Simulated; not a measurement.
Input for the program (plane-wave DFT, PAW):

```yaml
crystal:
  lattice:
    - [4.8711514921, 0.0, 0.0]
    - [0.0, 3.4546837204, 0.0]
    - [0.0, 0.0, 4.8710063082]
  atoms:
    - { symbol: Mg, position: [0.75, 0.5, 0.750370627] }
    - { symbol: Mg, position: [0.25, 0.5, 0.249629373] }
    - { symbol: Sc, position: [0.75, 0.0, 0.2503373361] }
    - { symbol: Sc, position: [0.25, 0.0, 0.7496626639] }
basis:
  ecutwfc: 420
kpoints:
  mp_grid: { grid: [8, 12, 8] }
hamiltonian:
  xc: pbe
scf:
  occupations: { method: gaussian, width: 0.1 }
output:
  forces: true
  stress: true
  eigenvalues: true
relax:
  adjacent_minimum: "off"
  f_tol: 0.01
  max_steps: 30
  cell: { stress_tol: 0.1, fix: [volume] }
```

Run as
```bash
dft run input.yaml --threads 1 --pin off --max-ram 2560MiB --backend cpu --events-out ev --progress --plain --runs-dir out
```

Level of theory: DFT PBE, scalar-relativistic, plane waves, PAW.

From the run's log, abridged:

```
Pseudopotentials: kind: paw
Pseudopotential: Mg, paw, valence charge 10, recommended cutoff 420 eV (normal)
Pseudopotential: Sc, paw, valence charge 11, recommended cutoff 420 eV (normal)
Functional definition: PBE
Crystal: 4 atoms, lattice volume = 81.971 Å³
Basis set: ecut = 420 eV, 1583 PW (Γ), exchange–correlation on 72×48×72 points (8 copies of the dense FFT grid, shifted against one another)
Bands: 26, of which v1, the nominal top of the filled ones, is band 21 counted from 1 (20 counted from 0)
Symmetry: 8 space group operations
Space group: Pmma (ITA 51), of the structure as read, at distance tolerance 4.3e-5 Å
k-points: 175 of 768
Initial density: superposition of atomic densities (neutral atoms: chi_scale 0, normalization atom), corrected by the library's trained network
Initial wavefunctions: pseudopotential atomic-orbital guess
Functional: x = pbe(κ = 0.804, μ = 0.21951497), c = pbe(β = 0.06672455)
SCF iter   1: F=—  HF=-8119.144135 eV  |F-HF|=—  |Δ(HF+E_count)|=         —  Δρ=2.38e-3  dr2=5.43e-3  ethr=1.77e-3  ⟨swp⟩=4.3  Hψ=16432  notcnv=0
SCF iter   2: F=—  HF=-8119.141803 eV  |F-HF|=—  |Δ(HF+E_count)|=   2.33e-3  Δρ=1.25e-3  dr2=1.32e-3  ethr=1.29e-5  ⟨swp⟩=2.2  Hψ=8311  notcnv=0
SCF iter   3: F=—  HF=-8119.141673 eV  |F-HF|=—  |Δ(HF+E_count)|=   1.30e-4  Δρ=3.23e-4  dr2=5.12e-5  ethr=3.15e-6  ⟨swp⟩=2.9  Hψ=7625  notcnv=0
SCF iter   4: F=—  HF=-8119.141603 eV  |F-HF|=—  |Δ(HF+E_count)|=   7.03e-5  Δρ=1.06e-4  dr2=8.49e-6  ethr=1.22e-7  ⟨swp⟩=2.0  Hψ=7712  notcnv=0
SCF iter   5: F=—  HF=-8119.141604 eV  |F-HF|=—  |Δ(HF+E_count)|=   1.32e-6  Δρ=2.68e-5  dr2=8.30e-7  ethr=2.02e-8  ⟨swp⟩=1.5  Hψ=5091  notcnv=0
SCF iter   6: F=-8119.141604 eV  HF=-8119.141604 eV  |F-HF|=1.16e-8  |Δ(HF+E_count)|=   7.93e-8  Δρ=5.35e-6  dr2=2.44e-8  ethr=2.38e-10  ⟨swp⟩=5.6  Hψ=17826  notcnv=0
SCF 1 converged in 6 iterations: F = -8119.141604 eV  dr2 = 2.44e-8
relax step   1: F+E_penalty+E_count = -8119.14160403 eV  Δ(F+E_penalty+E_count) = +0.000e0 eV  max|allowed force component| = 1.584e-3 eV/Å  Δτ_max = 0.0000 Å  P = +7.966 GPa  Ω = 81.971 Å³  fix = [volume]  reactions: volume +7.966 GPa (6 SCF iters, dr2 threshold 1.00e-7 eV, accepted)
Initial density: handed on by an earlier stage of this run
Initial wavefunctions: pseudopotential atomic-orbital guess (no wavefunctions were taken with the density)
SCF iter   1: F=—  HF=-8119.141681 eV  |F-HF|=—  |Δ(HF+E_count)|=         —  Δρ=5.35e-6  dr2=2.60e-8  ethr=2.24e-8  ⟨swp⟩=4.5  Hψ=30657  notcnv=0
SCF iter   2: F=—  HF=-8119.141604 eV  |F-HF|=—  |Δ(HF+E_count)|=   7.74e-5  Δρ=3.43e-6  dr2=1.26e-8  ethr=6.20e-11  ⟨swp⟩=2.3  Hψ=8443  notcnv=0
SCF iter   3: F=—  HF=-8119.141604 eV  |F-HF|=—  |Δ(HF+E_count)|=   3.81e-9  Δρ=9.87e-7  dr2=1.13e-9  ethr=3.00e-11  ⟨swp⟩=2.7  Hψ=7865  notcnv=0
SCF iter   4: F=-8119.141604 eV  HF=-8119.141604 eV  |F-HF|=3.09e-11  |Δ(HF+E_count)|=  1.99e-10  Δρ=3.08e-7  dr2=5.31e-11  ethr=2.69e-12  ⟨swp⟩=2.0  Hψ=7843  notcnv=0
SCF iter   5: F=-8119.141604 eV  HF=-8119.141604 eV  |F-HF|=5.46e-12  |Δ(HF+E_count)|=  2.64e-11  Δρ=1.43e-7  dr2=9.40e-12  ethr=1.00e-12  ⟨swp⟩=1.0  Hψ=4550  notcnv=0
SCF iter   6: F=-8119.141604 eV  HF=-8119.141604 eV  |F-HF|=2.73e-12  |Δ(HF+E_count)|=  8.19e-12  Δρ=1.96e-8  dr2=3.88e-13  ethr=1.00e-12  ⟨swp⟩=2.0  Hψ=13498  notcnv=0
SCF 2 converged in 6 iterations: F = -8119.141604 eV  dr2 = 3.88e-13
SCF converged after 6 iterations
Free energy (F): -8119.141604 eV
Harris-Foulkes:  -8119.141604 eV  (|F-HF|=2.73e-12)
Internal energy: -8119.119423 eV  (E = F + TS)
E sigma→0 (E₀):  -8119.130514 eV
Entropy (-TS):   -0.022181 eV (-5.545 meV/atom)
Fermi energy:    8.858790 eV
--- Per-component energies (eV) ---
  E_band       = -978.152517
  E_kinetic    = 676.100384
  E_local      = -4678.319952  (includes V_loc(G=0)·N_el)
  E_nonlocal   = 358.392440
  E_hartree    = 1642.835364
  E_xc         = -267.931584
  E_vxc        = -334.880137  (∫ρ·V_xc dr)
  E_paw        = -2494.537455  (= ΣΔE_a)
  E_vpaw       = -285.116010  (= ΣTr[D̂ρ^β])
  E_aug_tail   = 0.000026  (compensation charges beyond the density's cutoff)
  E_ewald      = -3355.658646
  E_smearing   = -0.022181  (= −TS)
--- Forces (eV/Å), atoms counted from 1 ---
  atom   1  Mg     0.00000000     0.00000000    -0.00158366
  atom   2  Mg     0.00000000     0.00000000     0.00158366
  atom   3  Sc     0.00000000     0.00000000    -0.00134648
  atom   4  Sc     0.00000000     0.00000000     0.00134648
--- Stress (GPa, compression-positive) ---
        7.978490       0.000000       0.000000
        0.000000       7.937513       0.000000
        0.000000       0.000000       7.983148
  P = ⅓ Tr σ = 7.9664 GPa (79.664 kbar)
--- Band table (eV; the first three rows and the last of 175) ---
  k-point 0: bands = ["-65.8824", "-65.8818", "-40.5686", "-40.5476", "-32.6406", "-32.6406", "-32.6341", "-32.6334", "-32.6334", "-32.6327", "-19.2684", "-19.2684", "-19.1512", "-19.1512", "-19.1505", "-19.1275", "2.5633", "6.5452", "8.4953", "8.6613", "8.6634", "8.6695", "8.6697", "10.6615", "10.6615", "11.6435"]
  k-point 1: bands = ["-65.8824", "-65.8818", "-40.5678", "-40.5484", "-32.6403", "-32.6403", "-32.6341", "-32.6336", "-32.6336", "-32.6327", "-19.2647", "-19.2640", "-19.1564", "-19.1557", "-19.1496", "-19.1284", "2.6737", "6.4183", "7.9473", "8.6608", "8.6677", "8.6902", "9.2614", "10.6691", "10.6960", "11.4956"]
  k-point 2: bands = ["-65.8823", "-65.8819", "-40.5655", "-40.5507", "-32.6395", "-32.6394", "-32.6344", "-32.6342", "-32.6339", "-32.6329", "-19.2536", "-19.2514", "-19.1707", "-19.1685", "-19.1472", "-19.1310", "2.9995", "5.8634", "7.8200", "8.6549", "8.6627", "8.7492", "9.7183", "10.6989", "10.7956", "11.0595"]
  k-point 174: bands = ["-65.8818", "-65.8818", "-40.5480", "-40.5480", "-32.6411", "-32.6411", "-32.6406", "-32.6406", "-32.6320", "-32.6320", "-19.2689", "-19.2689", "-19.2640", "-19.2640", "-19.1288", "-19.1288", "6.5380", "6.5380", "8.4801", "8.4801", "8.6518", "8.6518", "8.6552", "8.6552", "10.6756", "10.6756"]
--- Relaxed structure (1 steps of the walk, 1 accepted, 1 SCFs on fresh bases) ---
  F+E_penalty+E_count = -8119.14160404 eV   max|allowed force component| = 1.584e-3 eV/Å   (the final SCF, on the basis selected at the relaxed cell)
  cell:  # Å, volume = 81.9707 Å³
    - [4.8711514921, 0.0, 0.0]
    - [0.0, 3.4546837204, 0.0]
    - [0.0, 0.0, 4.8710063082]
  atoms:
    - { symbol: Mg, position: [0.75, 0.5, 0.75037062] }
    - { symbol: Mg, position: [0.25, 0.5, 0.24962937] }
    - { symbol: Sc, position: [0.75, 0.0, 0.25033733] }
    - { symbol: Sc, position: [0.25, 0.0, 0.74966266] }
```

The relaxation met its thresholds.

It took 26 s on 1 thread of Intel(R) Xeon(R) 6975P-C (Granite Rapids), with other jobs on the host, peak memory 0.61 GiB.